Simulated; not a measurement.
AgI (Iodargyrite): the effect of functional

Crystal: AgI (Iodargyrite).

```
CELL_PARAMETERS angstrom
4.62040 0.00000 0.00000
-2.31020 4.00138 0.00000
0.00000 0.00000 7.56980
ATOMIC_POSITIONS crystal
I 0.33333 0.66667 0.50000
I 0.66667 0.33333 0.00000
Ag 0.33333 0.66667 0.13000
Ag 0.66667 0.33333 0.63000
```

The cell isn't the ideal one: volume scaled by 1.02.

Alike in all runs:

```yaml
Program: an electronic-structure code
Task: single point
Potentials_or_basis: built-in PAW
k_mesh: 7 × 7 × 4
Occupations: fermi-dirac, width 0.05 eV
Spin: no spin polarisation
```

```tsv
functional	cutoff	gap on the mesh (eV)	pressure (GPa)
PBEsol	420 eV (not typed: the program's choice for these potentials)	1.24	-1.3
r2SCAN	500 eV (not typed: the program's choice for these potentials)	1.87	0.5
LDA	420 eV (not typed: the program's choice for these potentials)	1.09	-2.9
PBE	420 eV (not typed: the program's choice for these potentials)	?	?
```

Problem. What does the run with functional PBE give?

Solution. gap on the mesh 1.37 eV; pressure 1.2 GPa.

Caveats: odd divisions of the mesh miss points on the zone boundary, where band edges often lie, so the gap on the mesh can be too wide; spin-orbit coupling is left out, which moves the levels of the heavy elements; the PAW data sets come from PBE, with cores solved anew for the run's functional, which leaves a small shift of forces and pressure (some runs).

Wall-clock times with 4 atoms in the input: PBEsol single point, 5.5 s; PBE single point, 8.5 s; LDA single point, 10 s; r2SCAN single point, 15 s. They ran on 2 threads of Intel Xeon at 2.7 GHz. Launch command: `dft run input.yaml --threads 2 --pin off --max-ram 5632MiB --backend cpu --events-out ev --progress --plain --runs-dir out`. This isn't a like-for-like benchmark. The hosts were shared, so the times are rough. The program was a development build.
